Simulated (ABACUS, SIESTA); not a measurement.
Given: the input of a run of SIESTA 5.4.2 on LaP. Atoms were shifted at random by some hundredths of an Å from the given cell, which wasn't relaxed again for these runs. 

Contents of LaP.fdf:

```
SystemName                      LaP
SystemLabel                     LaP
NumberOfSpecies                 2
NumberOfAtoms                   2
%block ChemicalSpeciesLabel
  1  57 La
  2  15 P
%endblock ChemicalSpeciesLabel

LatticeConstant                 1.0 Ang
%block LatticeVectors
     0.0000000000     3.0125000000     3.0125000000
     3.0125000000     0.0000000000     3.0125000000
     3.0125000000     3.0125000000     0.0000000000
%endblock LatticeVectors
AtomicCoordinatesFormat         Fractional
%block AtomicCoordinatesAndAtomicSpecies
     0.0113320000    -0.0063060000    -0.0026040000  1  La
     0.4870100000     0.4999040000     0.5043300000  2  P
%endblock AtomicCoordinatesAndAtomicSpecies

%block kgrid.MonkhorstPack
    8   0   0  0.0
    0   8   0  0.0
    0   0   8  0.0
%endblock kgrid.MonkhorstPack
XC.Functional                   GGA
XC.Authors                      PBEsol
PAO.BasisSize                   DZP
PAO.EnergyShift                 0.003 Ry
Mesh.Cutoff                     800 Ry
OccupationFunction              FD
ElectronicTemperature           0.05 eV
MaxSCFIterations                120
SCF.MustConverge                false
SCF.Mixer.Method                Pulay
SCF.Mixer.Weight                0.25
SCF.Mixer.History               8
SCF.DM.Tolerance                5.0e-05
SCF.H.Tolerance                 1.0e-03 eV
WriteForces                     true
Charge.Mulliken                 end
%block PAO.Basis
  La 5
  n=5 0 2
    4.181 0.000
  n=6 0 2
    9.500 0.000
  n=5 1 2
    4.927 0.000
  n=6 1 1
    9.500
  n=5 2 2
    8.463 0.000
%endblock PAO.Basis
```

Potentials or basis: PseudoDojo 0.4 standard (PBEsol files), converted to PSML, two zetas on semicore shells, DZP (energy shift 0.003 Ry; two zetas on semicore shells).

The run is started by

```sh
$ siesta < LaP.fdf > LaP.out 2>&1
```

Set up the same calculation for ABACUS 3.10.1. Potentials or basis there: PseudoDojo NC SR 0.4.1 PBEsol standard, plane waves, cutoff 1510 eV.

As run (cutoffs and basis follow the program's own potentials, and thresholds, step limits or extra output files can differ):

INPUT

```
INPUT_PARAMETERS
suffix              LaP
calculation         scf
basis_type          pw
pseudo_dir          ./
symmetry            1
dft_functional      pbesol
ecutwfc             111
pseudo_rcut         7
nspin               1
nbands              12
ks_solver           dav
smearing_method     fd
smearing_sigma      0.00367493
scf_thr             1e-08
scf_nmax            100
mixing_type         broyden
mixing_beta         0.7
cal_force           1
cal_stress          1
kpar                4
```

Contents of STRU:

```
ATOMIC_SPECIES
La 138.9055 La.upf
P 30.9738 P.upf

LATTICE_CONSTANT
1.8897261246

LATTICE_VECTORS
0.0000000000 3.0125000000 3.0125000000
3.0125000000 0.0000000000 3.0125000000
3.0125000000 3.0125000000 0.0000000000

ATOMIC_POSITIONS
Direct

La
0.0
1
0.0113320000 -0.0063060000 -0.0026040000 1 1 1

P
0.0
1
0.4870100000 0.4999040000 0.5043300000 1 1 1
```

Contents of KPT:

```
K_POINTS
0
Gamma
8 8 8 0 0 0
```

Potentials or basis: PseudoDojo NC SR 0.4.1 PBEsol standard, plane waves.

Run with:

```sh
$ OMP_NUM_THREADS=1 mpirun -np 4 abacus > log
```

Both were run:

|  | SIESTA | ABACUS |
| --- | --- | --- |
| Pressure | -0.3 GPa | -1.7 GPa |
| Largest force | 0.321 eV/Å | 0.196 eV/Å |
| Energy over the undisturbed cell | 6.9 meV/atom | 3.8 meV/atom |

The two runs disagree by more than potentials and bases usually give (in gap, levels, pressure or energy); the cause wasn't traced.

Pressure is positive in compression.

Wall time of the runs with 2 atoms in the input: PBEsol single point in SIESTA, 57 s on one thread of Arm Neoverse V1. The times give a sense of scale. The hosts were shared, so the times are rough.
